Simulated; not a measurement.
## Ta on a W site in WS2

Level of theory: DFT PBE, scalar-relativistic, plane waves, PAW. Settings: 420 eV cutoff, 2×2×2 k-mesh, shifted by half a step, Gaussian smearing of 0.01 eV, collinear spin in charge 0 alone.

Host crystal, relaxed:

```
W S
1.0
     1.59387    0.92022    7.47445
    -1.59387    0.92022    7.47445
     0.00000   -1.84045    7.47445
W S
1 2
Direct
  0.00068 0.00068 0.00068
  0.40407 0.40407 0.40407
  0.26395 0.26395 0.26395
```

Supercell of 48 atoms, rows in host cell vectors: 1 1 -3; 1 -3 1; -3 1 1. Atoms relax at the host's cell, keeping the symmetry that the supercell leaves at the site. The cell is small, so energies carry finite-size errors of tenths of an eV. The host's Kohn–Sham gap is 1.64 eV. Atoms are taken from and returned to the elements' standard states. Charged cells are corrected for image charges with the computed static dielectric tensor (mean 8.8) and aligned with the host's potential at far atoms (alignment terms reach 0.11 eV). No band-filling term is added, and the Fermi level counts from the host's valence band top.

Spin-orbit coupling is left out, which matters for the bands and energies of heavy elements.

Defect: Ta on a W site at (0.001, 0.001, 0.001) of the host cell.

What is the formation energy of the neutral defect?

-0.47 eV.

Does the neutral defect carry a moment, and how do its surroundings relax?

It changes the cell's moment by 1.00 μB. The nearest neighbours before are 6 S at 2.42 Å; after relaxation the atoms near the site are 6 S at 2.46 Å; the largest move is 0.04 Å.

Charges +1, 0, -1 were computed. Which is stable where in the gap?

Among the charges computed the stable one is 0 at the valence band top, changing to -1 at 0.14 eV. In charge +1 the extra carrier would gain by moving to a band edge of the host, so it isn't bound in the gap. Levels between neighbouring charges: (+1/0) -0.33 eV, (0/-1) 0.14 eV.

Timing: 7 of the runs behind this needed 3.5 s to 3.5 min of wall time each (median 25 s), on 1 to 10 threads of Intel Xeon Platinum 8259CL (Skylake/Cascade Lake) or Intel Xeon Platinum 8559C (Emerald Rapids), where recorded. Of these: PBE single point, 14 s on 4 threads; PBE relaxation (3 runs), 47 s to 3.5 min each on 4 threads. The times give a sense of scale, and aren't a controlled comparison. Some machines were shared with other jobs. The program was a development build.
